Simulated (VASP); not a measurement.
The system is VO.

```xyz
2
Lattice="1.5479 0.8937 2.5183 -1.5479 0.8937 2.5183 0.0000 -1.7874 2.5183" Properties=species:S:1:pos:R:3 pbc="T T T"
V     0.0000    0.0000    0.0000
O     0.0000    0.0000    3.7775
```

The cell comes from a database or a generator and needn't be the stable form of this composition.

```yaml
Program: VASP 6.6.1
Task: single point
Functional: PBE
Potentials_or_basis: VASP PAW PBE potentials, release 64 (V_sv, O)
Cutoff: 520 eV
k_mesh: 10 × 10 × 10
Occupations: fermi-dirac, width 0.05 eV
Spin: collinear spin, ferromagnetic start
Starting_moments: "[2.0, 0.0] μB"
```

On this cell: pressure -9.0 GPa; largest force under 0.003 eV/Å; net moment 2.32 μB per cell; site moments V +2.06; O +0.06 μB; band gap on the k mesh none (metal or under the smearing width).

The same run follows on a disturbed copy (atoms moved at random, drawn with an rms of 0.05 Å):

```
CELL_PARAMETERS angstrom
1.54790 0.89368 2.51833
-1.54790 0.89368 2.51833
0.00000 -1.78736 2.51833
ATOMIC_POSITIONS crystal
V 0.00729 0.99249 0.99155
O 0.50977 0.47671 0.51921
```

**Question.** What does the disturbed cell give?

**Answer.** The energy (extrapolated to zero smearing) moves by +3.5 meV/atom; pressure -8.5 GPa; largest force 0.199 eV/Å; net moment 2.32 μB per cell; site moments V +2.07; O +0.06 μB; band gap on the k mesh none (metal or under the smearing width).

Forces on the atoms (eV/Å):
```
V    0.081 -0.153  0.097
O   -0.081  0.153 -0.097
```

Stress tensor (GPa, compression positive):
```
-8.43 -0.40  0.55
-0.40 -8.79 -0.30
 0.55 -0.30 -8.39
```

Caveats: semilocal functionals often make such compounds metallic where correlation or magnetic order opens a gap, which also shifts bond lengths.

Time and hardware: of two timed runs behind this (PBE single point; inputs of 2 atoms), the shorter needed 47 s of wall time and the longer 3.7 min, on one MPI rank of Intel Xeon 6975P-C (Granite Rapids). Launch command: `mpirun -np 1 vasp_std > vasp.out`. The hosts were shared, so the times are rough.
